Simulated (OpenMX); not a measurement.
**Fe in OpenMX: convergence with VNA**

Crystal: Fe.

```
Fe
1.0
     2.43416    0.00000    0.00000
    -1.21708    2.10804    0.00000
     0.00000    0.00000    3.84193
Fe
2
Direct
  0.66243 0.32502 0.74016
  0.34559 0.67250 0.25692
```

This isn't the form of Fe at room conditions, which is bcc.

The cell isn't the ideal one: atoms moved at random, drawn with an rms of 0.05 Å.

```yaml
Program: OpenMX 3.8.5
Task: convergence study
Functional: PBE
Potentials_or_basis: OpenMX 2013 PBE set, Fe6.0H-s2p2d1, grid cutoff 500 Ry
k_mesh: 9 × 9 × 5
Occupations: fermi-dirac, width 0.05 eV
Spin: collinear spin, ferromagnetic start
Starting_moments: "[3.0, 3.0] μB"
```

These are the settings of the first run; the series varies VNA, with any setting tied to it.

Hardware: 1 thread of Intel(R) Xeon(R) Platinum 8488C (Sapphire Rapids) (shared host).

Q: The values tried are 1 3, 2 4, 3 6, 4 8, 5 10, 6 12, 6 16, loosest first. From which on does the pressure stay within 0.1 GPa of the tightest run that finished?

A: From 6 12 on.

```
 VNA  energy less the tightest run, at zero smearing (meV/atom)  pressure (GPa)  largest force (eV/Å)  SCF cycles  CPU time (s)  peak memory (GiB)
 1 3                                                    -451.11         -416.67                 3.542         144           390               0.45
 2 4                                                      41.54           26.36                 1.325          90           260               0.45
 3 6                                                     -80.68           21.13                 1.308          41           130               0.46
 4 8                                                     -73.58           20.93                 1.279          99           280               0.48
5 10                                                     -36.35           22.62                 1.250         145           410               0.49
6 12                                                       0.18           24.65                 1.255         148           430               0.55
6 16                                                       0.00           24.74                 1.255         144           430               0.53
```

Against the tightest run, the energy stays within 1 meV/atom from 6 12 on; the largest force stays within 0.005 eV/Å from 6 12 on. The tightest run that finished is the yardstick and may itself not be fully converged.

Caveat, for the tightest run too: the transition metal has a single d function, too few for pressures, volumes and moments; the starting moments collapsed, and a magnetic state may lie lower; the basis of atomic orbitals isn't converged, which shifts pressures, moduli and gaps.
